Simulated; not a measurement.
LiAlO2

```
CELL_PARAMETERS angstrom
1.40015 0.80838 4.73867
-1.40015 0.80838 4.73867
0.00000 -1.61675 4.73867
ATOMIC_POSITIONS crystal
Li 0.00000 0.00000 0.00000
Al 0.50000 0.50000 0.50000
O 0.23750 0.23750 0.23750
O 0.76250 0.76250 0.76250
```

Atoms are numbered in the order listed.

The conventional cell has a = 2.800 Å, b = 2.800 Å, c = 14.216 Å, α = 90.00°, β = 90.00°, γ = 120.00°. Li (atom 1) is surrounded by 6 O at 2.11 Å. Al (atom 2) has 6 O at 1.90 Å as nearest neighbours. O (atom 3) has 3 Al at 1.90 Å and 3 Li at 2.11 Å as nearest neighbours.

The cell comes from COD entry 9009880, which wasn't checked; take it as a given geometry.

Levels of theory: DFT, PBE, all-electron LAPW, scalar-relativistic; DFT, PBE, PAW with the program's default frozen-core files, scalar-relativistic.

For LAPW: a Γ-centred 12×12×12 k mesh, Fermi–Dirac smearing of 0.03 eV, basis error target 0.5 meV/atom, no spin polarisation. PAW takes a cutoff of 420 eV at this cell. The runs share mesh, smearing and spin set-up. Values come from LAPW unless marked.

```json
{
 "Pressure at this cell": "6.29 GPa",
 "Band gap": "6.50 eV, indirect from the line Γ–S0 (0.343, -0.343, 0) to Γ",
 "Stress xx, yy, zz (compression positive)": "6.19, 6.19, 6.48 GPa",
 "Largest force": "0.556 eV/Å on O3",
 "Smallest direct gap on the path": "6.65 eV",
 "Löwdin charges (with 0.16 e of the cell spilling out of the atomic basis, so their sizes and signs hang on that basis)": "Li1 0.79, Al2 1.13, O3 -0.88 e",
 "Bader charges (from the PAW run)": "Li1 +0.89, Al2 +2.54, O3 -1.72 e",
 "Volume per atom": "8.05 Å³"
}
```

Timing: of two timed runs behind this (inputs of 4 atoms), the shorter took 31 s of wall time and the longer 49 s, on one thread (processor not recorded). The program was a development build.
